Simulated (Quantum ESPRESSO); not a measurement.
# MnPd (P4/mmm) in Quantum ESPRESSO: band structure with LDA

Aim: the band structure of MnPd with LDA.

Everything below comes from runs of Quantum ESPRESSO 7.5. Logs are shortened: lines on timing, memory, paths and dates and some standing lists are left out, and cuts for length are marked.

### 1 The structure

The structure is tetragonal, space group P4/mmm (No. 123). Conventional cell: a = 2.877 Å, b = 2.877 Å, c = 3.585 Å, α = 90.00°, β = 90.00°, γ = 90.00°. Pd (site symmetry 4/mmm) has 8 Mn at 2.71 Å and 4 Pd at 2.88 Å as nearest neighbours. Mn (site symmetry 4/mmm) is surrounded by 8 Pd at 2.71 Å and 4 Mn at 2.88 Å.

### 2 Band structure, LDA, collinear spin, ferromagnetic start

The input, pw.in:

```
&CONTROL
  calculation = 'scf'
  prefix = 'pwscf'
  outdir = './tmp'
  pseudo_dir = './pseudo'
  tprnfor = .true.
  tstress = .true.
  disk_io = 'low'
/
&SYSTEM
  ibrav = 0
  celldm(1) = 8
  nat = 2
  ntyp = 2
  ecutwfc = 45
  ecutrho = 360
  nbnd = 26
  occupations = 'smearing'
  smearing = 'fd'
  degauss = 0.00367493
  nspin = 2
  starting_magnetization(1) = 0
  starting_magnetization(2) = 0.2667
/
&ELECTRONS
  conv_thr = 4d-10
  electron_maxstep = 120
  mixing_beta = 0.3
/
ATOMIC_SPECIES
Pd   106.4200 pd_lda_v1.4.uspp.F.UPF
Mn    54.9380 mn_lda_v1.5.uspp.F.UPF
CELL_PARAMETERS alat
  0.6795927575685   0.0000000000000   0.0000000000000
  0.0000000000000   0.6795927575685   0.0000000000000
  0.0000000000000   0.0000000000000   0.8468335195979
ATOMIC_POSITIONS crystal
Pd     0.5000000000    0.5000000000    0.5000000000
Mn     0.0000000000    0.0000000000    0.0000000000
K_POINTS automatic
9 9 8 0 0 0
```

The input, bands.in:

```
&CONTROL
  calculation = 'bands'
  prefix = 'pwscf'
  outdir = './tmp'
  pseudo_dir = './pseudo'
  disk_io = 'low'
  verbosity = 'high'
/
&SYSTEM
  ibrav = 0
  celldm(1) = 8
  nat = 2
  ntyp = 2
  ecutwfc = 45
  ecutrho = 360
  nbnd = 26
  occupations = 'smearing'
  smearing = 'fd'
  degauss = 0.00367493
  nspin = 2
  starting_magnetization(1) = 0
  starting_magnetization(2) = 0.2667
/
&ELECTRONS
  conv_thr = 1d-08
  electron_maxstep = 120
  mixing_beta = 0.3
  diago_full_acc = .true.
  startingwfc = 'random'
/
ATOMIC_SPECIES
Pd   106.4200 pd_lda_v1.4.uspp.F.UPF
Mn    54.9380 mn_lda_v1.5.uspp.F.UPF
CELL_PARAMETERS alat
  0.6795927575685   0.0000000000000   0.0000000000000
  0.0000000000000   0.6795927575685   0.0000000000000
  0.0000000000000   0.0000000000000   0.8468335195979
ATOMIC_POSITIONS crystal
Pd     0.5000000000    0.5000000000    0.5000000000
Mn     0.0000000000    0.0000000000    0.0000000000
K_POINTS crystal
60
 0.0000000000  0.0000000000  0.0000000000 1
 0.0000000000  0.1000000000  0.0000000000 1
 0.0000000000  0.2000000000  0.0000000000 1
 0.0000000000  0.3000000000  0.0000000000 1
 0.0000000000  0.4000000000  0.0000000000 1
 0.0000000000  0.5000000000  0.0000000000 1
 0.0833333333  0.5000000000  0.0000000000 1
 0.1666666667  0.5000000000  0.0000000000 1
 0.2500000000  0.5000000000  0.0000000000 1
 0.3333333333  0.5000000000  0.0000000000 1
 0.4166666667  0.5000000000  0.0000000000 1
 0.5000000000  0.5000000000  0.0000000000 1
 0.4444444444  0.4444444444  0.0000000000 1
 0.3888888889  0.3888888889  0.0000000000 1
 0.3333333333  0.3333333333  0.0000000000 1
 0.2777777778  0.2777777778  0.0000000000 1
 0.2222222222  0.2222222222  0.0000000000 1
 0.1666666667  0.1666666667  0.0000000000 1
 0.1111111111  0.1111111111  0.0000000000 1
 0.0555555556  0.0555555556  0.0000000000 1
 0.0000000000  0.0000000000  0.0000000000 1
 0.0000000000  0.0000000000  0.1000000000 1
 0.0000000000  0.0000000000  0.2000000000 1
 0.0000000000  0.0000000000  0.3000000000 1
 0.0000000000  0.0000000000  0.4000000000 1
 0.0000000000  0.0000000000  0.5000000000 1
 0.0000000000  0.0833333333  0.5000000000 1
 0.0000000000  0.1666666667  0.5000000000 1
 0.0000000000  0.2500000000  0.5000000000 1
 0.0000000000  0.3333333333  0.5000000000 1
 0.0000000000  0.4166666667  0.5000000000 1
 0.0000000000  0.5000000000  0.5000000000 1
 0.0833333333  0.5000000000  0.5000000000 1
 0.1666666667  0.5000000000  0.5000000000 1
 0.2500000000  0.5000000000  0.5000000000 1
 0.3333333333  0.5000000000  0.5000000000 1
 0.4166666667  0.5000000000  0.5000000000 1
 0.5000000000  0.5000000000  0.5000000000 1
 0.4500000000  0.4500000000  0.5000000000 1
 0.4000000000  0.4000000000  0.5000000000 1
 0.3500000000  0.3500000000  0.5000000000 1
 0.3000000000  0.3000000000  0.5000000000 1
 0.2500000000  0.2500000000  0.5000000000 1
 0.2000000000  0.2000000000  0.5000000000 1
 0.1500000000  0.1500000000  0.5000000000 1
 0.1000000000  0.1000000000  0.5000000000 1
 0.0500000000  0.0500000000  0.5000000000 1
 0.0000000000  0.0000000000  0.5000000000 1
 0.0000000000  0.5000000000  0.0000000000 1
 0.0000000000  0.5000000000  0.1000000000 1
 0.0000000000  0.5000000000  0.2000000000 1
 0.0000000000  0.5000000000  0.3000000000 1
 0.0000000000  0.5000000000  0.4000000000 1
 0.0000000000  0.5000000000  0.5000000000 1
 0.5000000000  0.5000000000  0.0000000000 1
 0.5000000000  0.5000000000  0.1000000000 1
 0.5000000000  0.5000000000  0.2000000000 1
 0.5000000000  0.5000000000  0.3000000000 1
 0.5000000000  0.5000000000  0.4000000000 1
 0.5000000000  0.5000000000  0.5000000000 1
```

Potentials or basis: GBRV 1.5 LDA.

On the command line:

```console
$ OMP_NUM_THREADS=1 pw.x -in pw.in > pw.out
$ OMP_NUM_THREADS=1 pw.x -in bands.in > bands.out
```

pw.out:

```text
This program is part of the open-source Quantum ESPRESSO suite
     for quantum simulation of materials; please cite
[... 9 lines left out ...]
     --------------------
     sticks:   dense  smooth     PW     G-vecs:    dense   smooth      PW
     Sum         853     421    137                23053     8169    1497

     Using Slab Decomposition

     bravais-lattice index     =            0
     lattice parameter (alat)  =       8.0000  a.u.
     unit-cell volume          =     200.2468 (a.u.)^3
     number of atoms/cell      =            2
     number of atomic types    =            2
     number of electrons       =        31.00
     number of Kohn-Sham states=           26
     kinetic-energy cutoff     =      45.0000  Ry
     charge density cutoff     =     360.0000  Ry
     scf convergence threshold =      4.0E-10
     mixing beta               =       0.3000
     number of iterations used =            8  plain     mixing
     Exchange-correlation=  SLA  PZ   NOGX NOGC
                           (   1   1   0   0   0   0   0)

     celldm(1)=   8.000000  celldm(2)=   0.000000  celldm(3)=   0.000000
     celldm(4)=   0.000000  celldm(5)=   0.000000  celldm(6)=   0.000000

     crystal axes: (cart. coord. in units of alat)
               a(1) = (   0.679593   0.000000   0.000000 )
               a(2) = (   0.000000   0.679593   0.000000 )
               a(3) = (   0.000000   0.000000   0.846834 )

     reciprocal axes: (cart. coord. in units 2 pi/alat)
               b(1) = (  1.471469  0.000000  0.000000 )
               b(2) = (  0.000000  1.471469  0.000000 )
               b(3) = (  0.000000  0.000000  1.180870 )

     PseudoPot. # 1 for Pd read from file:
     pd_lda_v1.4.uspp.F.UPF
     Pseudo is Ultrasoft + core correction, Zval = 16.0
     Generated by new atomic code, or converted to UPF format
     Using radial grid of  887 points,  6 beta functions with:
                l(1) =   0
                l(2) =   0
                l(3) =   1
                l(4) =   1
                l(5) =   2
                l(6) =   2
     Q(r) pseudized with  8 coefficients,  rinner =    1.130   1.130   1.130
                                                       1.130   1.130

     PseudoPot. # 2 for Mn read from file:
     mn_lda_v1.5.uspp.F.UPF
     Pseudo is Ultrasoft + core correction, Zval = 15.0
     Generated by new atomic code, or converted to UPF format
     Using radial grid of  859 points,  6 beta functions with:
                l(1) =   0
                l(2) =   0
                l(3) =   1
                l(4) =   1
                l(5) =   2
                l(6) =   2
     Q(r) pseudized with  8 coefficients,  rinner =    0.950   0.950   0.950
                                                       0.950   0.950

     atomic species   valence    mass     pseudopotential
     Pd               16.00   106.42000     Pd( 1.00)
     Mn               15.00    54.93800     Mn( 1.00)

     Starting magnetic structure
     atomic species   magnetization
     Pd              0.000
     Mn              0.267

     16 Sym. Ops., with inversion, found

   Cartesian axes

     site n.     atom                  positions (alat units)
         1        Pd     tau(   1) = (   0.3397964   0.3397964   0.4234168  )
         2        Mn     tau(   2) = (   0.0000000   0.0000000   0.0000000  )

     number of k points=    75  Fermi-Dirac smearing, width (Ry)=  0.0037
                       cart. coord. in units 2pi/alat
        k(    1) = (   0.0000000   0.0000000   0.0000000), wk =   0.0015432
        k(    2) = (   0.0000000   0.0000000   0.1476087), wk =   0.0030864
        k(    3) = (   0.0000000   0.0000000   0.2952174), wk =   0.0030864
        k(    4) = (   0.0000000   0.0000000   0.4428261), wk =   0.0030864
        k(    5) = (   0.0000000   0.0000000  -0.5904348), wk =   0.0015432
        k(    6) = (   0.0000000   0.1634966   0.0000000), wk =   0.0061728
[... 67 lines left out ...]
        k(   74) = (   0.6539864   0.6539864   0.4428261), wk =   0.0123457
        k(   75) = (   0.6539864   0.6539864  -0.5904348), wk =   0.0061728

     Dense  grid:    23053 G-vectors     FFT dimensions: (  36,  36,  45)

     Smooth grid:     8169 G-vectors     FFT dimensions: (  24,  24,  30)

     Check: negative core charge=   -0.000011
     Generating pointlists ...
     new r_m :   0.2642 (alat units)  2.1136 (a.u.) for type    1
     new r_m :   0.2642 (alat units)  2.1136 (a.u.) for type    2

     Initial potential from superposition of free atoms

     starting charge      29.9999, renormalised to      31.0000

     negative rho (up, down):  3.687E-02 3.695E-02
     Starting wfcs are   25 randomized atomic wfcs +    1 random wfcs

     Self-consistent Calculation

     iteration #  1     ecut=    45.00 Ry     beta= 0.30
     Davidson diagonalization with overlap
     ethr =  1.00E-02,  avg # of iterations =  4.6

     negative rho (up, down):  3.653E-02 3.665E-02

     total energy              =    -408.93141809 Ry
     estimated scf accuracy    <       4.19835750 Ry

     total magnetization       =     2.61 Bohr mag/cell
     absolute magnetization    =     2.79 Bohr mag/cell

     iteration #  2     ecut=    45.00 Ry     beta= 0.30
     Davidson diagonalization with overlap
     ethr =  1.00E-02,  avg # of iterations =  2.0

     negative rho (up, down):  3.705E-02 3.714E-02

     total energy              =    -409.47158391 Ry
     estimated scf accuracy    <       3.54319989 Ry

     total magnetization       =     2.75 Bohr mag/cell
     absolute magnetization    =     2.78 Bohr mag/cell

     iteration #  3     ecut=    45.00 Ry     beta= 0.30
     Davidson diagonalization with overlap
     ethr =  1.00E-02,  avg # of iterations =  1.0

     negative rho (up, down):  3.721E-02 3.716E-02

     total energy              =    -409.94999830 Ry
     estimated scf accuracy    <       0.15064390 Ry

     total magnetization       =     4.05 Bohr mag/cell
     absolute magnetization    =     4.08 Bohr mag/cell

     iteration #  4     ecut=    45.00 Ry     beta= 0.30
     Davidson diagonalization with overlap
     ethr =  4.86E-04,  avg # of iterations =  1.7

     negative rho (up, down):  3.740E-02 3.723E-02

     total energy              =    -409.97159854 Ry
     estimated scf accuracy    <       0.01729316 Ry

     total magnetization       =     4.19 Bohr mag/cell
     absolute magnetization    =     4.21 Bohr mag/cell

     iteration #  5     ecut=    45.00 Ry     beta= 0.30
     Davidson diagonalization with overlap
     ethr =  5.58E-05,  avg # of iterations =  1.8

     negative rho (up, down):  3.780E-02 3.740E-02

     total energy              =    -409.97506068 Ry
     estimated scf accuracy    <       0.00472705 Ry

     total magnetization       =     4.21 Bohr mag/cell
     absolute magnetization    =     4.24 Bohr mag/cell

     iteration #  6     ecut=    45.00 Ry     beta= 0.30
     Davidson diagonalization with overlap
     ethr =  1.52E-05,  avg # of iterations =  2.0

     negative rho (up, down):  3.781E-02 3.739E-02

     total energy              =    -409.97572757 Ry
     estimated scf accuracy    <       0.00063138 Ry

     total magnetization       =     4.30 Bohr mag/cell
     absolute magnetization    =     4.35 Bohr mag/cell

     iteration #  7     ecut=    45.00 Ry     beta= 0.30
     Davidson diagonalization with overlap
     ethr =  2.04E-06,  avg # of iterations =  2.6

     negative rho (up, down):  3.786E-02 3.743E-02

     total energy              =    -409.97586681 Ry
     estimated scf accuracy    <       0.00042338 Ry

     total magnetization       =     4.32 Bohr mag/cell
     absolute magnetization    =     4.36 Bohr mag/cell

     iteration #  8     ecut=    45.00 Ry     beta= 0.30
     Davidson diagonalization with overlap
     ethr =  1.37E-06,  avg # of iterations =  1.1

     negative rho (up, down):  3.788E-02 3.743E-02

     total energy              =    -409.97589455 Ry
     estimated scf accuracy    <       0.00008823 Ry

     total magnetization       =     4.33 Bohr mag/cell
     absolute magnetization    =     4.37 Bohr mag/cell

     iteration #  9     ecut=    45.00 Ry     beta= 0.30
     Davidson diagonalization with overlap
     ethr =  2.85E-07,  avg # of iterations =  1.0

     negative rho (up, down):  3.788E-02 3.743E-02

     total energy              =    -409.97590381 Ry
     estimated scf accuracy    <       0.00001108 Ry

     total magnetization       =     4.33 Bohr mag/cell
     absolute magnetization    =     4.38 Bohr mag/cell

     iteration # 10     ecut=    45.00 Ry     beta= 0.30
     Davidson diagonalization with overlap
     ethr =  3.57E-08,  avg # of iterations =  1.0

     negative rho (up, down):  3.788E-02 3.743E-02

     total energy              =    -409.97590450 Ry
     estimated scf accuracy    <       0.00000131 Ry

     total magnetization       =     4.34 Bohr mag/cell
     absolute magnetization    =     4.38 Bohr mag/cell

     iteration # 11     ecut=    45.00 Ry     beta= 0.30
     Davidson diagonalization with overlap
     ethr =  4.22E-09,  avg # of iterations =  1.7

     negative rho (up, down):  3.788E-02 3.743E-02

     total energy              =    -409.97590468 Ry
     estimated scf accuracy    <       0.00000010 Ry

     total magnetization       =     4.34 Bohr mag/cell
     absolute magnetization    =     4.38 Bohr mag/cell

     iteration # 12     ecut=    45.00 Ry     beta= 0.30
     Davidson diagonalization with overlap
     ethr =  3.16E-10,  avg # of iterations =  1.7

     negative rho (up, down):  3.788E-02 3.743E-02

     total energy              =    -409.97590470 Ry
     estimated scf accuracy    <          2.5E-09 Ry

     total magnetization       =     4.34 Bohr mag/cell
     absolute magnetization    =     4.38 Bohr mag/cell

     iteration # 13     ecut=    45.00 Ry     beta= 0.30
     Davidson diagonalization with overlap
     ethr =  7.95E-12,  avg # of iterations =  2.0

     negative rho (up, down):  3.788E-02 3.743E-02

     Magnetic moment per site  (integrated on atomic sphere of radius R)
     atom   1 (R=0.264)  charge= 14.3798  magn=  0.3679
     atom   2 (R=0.264)  charge= 13.5589  magn=  3.8256

     End of self-consistent calculation

     Number of k-points >= 100: set verbosity='high' to print the bands.

     the Fermi energy is    16.3993 ev

!    total energy              =    -409.97590470 Ry
     estimated scf accuracy    <          8.2E-11 Ry
     smearing contrib. (-TS)   =      -0.00061109 Ry
     internal energy E=F+TS    =    -409.97529361 Ry

     The total energy is F=E-TS. E is the sum of the following terms:
     one-electron contribution =    -146.51999871 Ry
     hartree contribution      =      92.99662377 Ry
     xc contribution           =     -57.43953357 Ry
     ewald contribution        =    -299.01238511 Ry

     total magnetization       =     4.34 Bohr mag/cell
     absolute magnetization    =     4.38 Bohr mag/cell

     convergence has been achieved in  13 iterations

     negative rho (up, down):  3.788E-02 3.743E-02

     Forces acting on atoms (cartesian axes, Ry/au):

     atom    1 type  1   force =     0.00000000    0.00000000    0.00000000
     atom    2 type  2   force =     0.00000000    0.00000000    0.00000000

     Total force =     0.000000     Total SCF correction =     0.000000

     Computing stress (Cartesian axis) and pressure

     negative rho (up, down):  3.788E-02 3.743E-02
          total   stress  (Ry/bohr**3)                   (kbar)     P=     -104.72
  -0.00061079   0.00000000   0.00000000          -89.85        0.00        0.00
   0.00000000  -0.00061079   0.00000000            0.00      -89.85        0.00
   0.00000000   0.00000000  -0.00091398            0.00        0.00     -134.45

=------------------------------------------------------------------------------=
   JOB DONE.
=------------------------------------------------------------------------------=
```

It took 2.7 min on 1 thread of Intel Xeon Platinum 8259CL at 2.50GHz (Skylake/Cascade Lake), shared host; peak memory 0.18 GiB.

Results:

| Item | Value |
| --- | --- |
| Free energy | -5578.0063 eV |
| Pressure | -10.5 GPa |
| Band gap on the k mesh | none (metal or under the smearing width) |
| Net moment | 4.34 μB per cell |
| Absolute moment | 4.38 μB per cell |
| Site moments | Pd +0.37; Mn +3.83 μB |
| Valence electrons inside the program's atomic spheres | Pd 14.38; Mn 13.56 |

Levels at the corners of the path, in eV from the Fermi level:
Spin up:
```
point  band 14  band 15  band 16  band 17  band 18  band 19  band 20  band 21
    Γ    -2.14    -1.31    -0.70    -0.43    -0.43     3.78    10.34    10.34
    X    -2.61    -2.04    -2.02    -1.60     0.28     0.83    11.37    11.78
    M    -0.83    -0.77    -0.24    -0.24     1.19     1.19     7.38     7.98
    Γ    -2.14    -1.31    -0.70    -0.43    -0.43     3.78    10.34    10.34
    Z    -1.84    -1.84    -1.83    -1.56    -1.55    -1.35    15.30    15.49
    R    -0.99    -0.94    -0.48    -0.48    -0.41    -0.02     5.40     5.73
    A    -1.79    -1.49    -0.90    -0.77     7.04     7.04     7.29     7.29
    Z    -1.84    -1.84    -1.83    -1.56    -1.55    -1.35    15.30    15.49
    X    -2.61    -2.04    -2.02    -1.60     0.28     0.83    11.37    11.78
    R    -0.99    -0.94    -0.48    -0.48    -0.41    -0.02     5.40     5.73
    M    -0.83    -0.77    -0.24    -0.24     1.19     1.19     7.38     7.98
    A    -1.79    -1.49    -0.90    -0.77     7.04     7.04     7.29     7.29
```
Spin down:
```csv
point,band 10,band 11,band 12,band 13,band 14,band 15,band 16,band 17
Γ,-4.50,-2.31,-2.31,-1.46,0.43,1.35,2.39,2.42
X,-3.47,-2.82,-2.38,-1.78,0.12,0.12,1.23,1.23
M,-3.93,-3.93,-0.44,0.93,1.79,1.79,2.31,2.43
Γ,-4.50,-2.31,-2.31,-1.46,0.43,1.35,2.39,2.42
Z,-4.11,-2.18,-2.18,-1.51,-1.32,-0.26,1.43,1.43
R,-2.74,-2.48,-1.96,0.23,0.39,0.41,0.77,2.20
A,-3.87,-1.50,-1.17,-0.52,-0.52,-0.43,2.06,2.87
Z,-4.11,-2.18,-2.18,-1.51,-1.32,-0.26,1.43,1.43
X,-3.47,-2.82,-2.38,-1.78,0.12,0.12,1.23,1.23
R,-2.74,-2.48,-1.96,0.23,0.39,0.41,0.77,2.20
M,-3.93,-3.93,-0.44,0.93,1.79,1.79,2.31,2.43
A,-3.87,-1.50,-1.17,-0.52,-0.52,-0.43,2.06,2.87
```
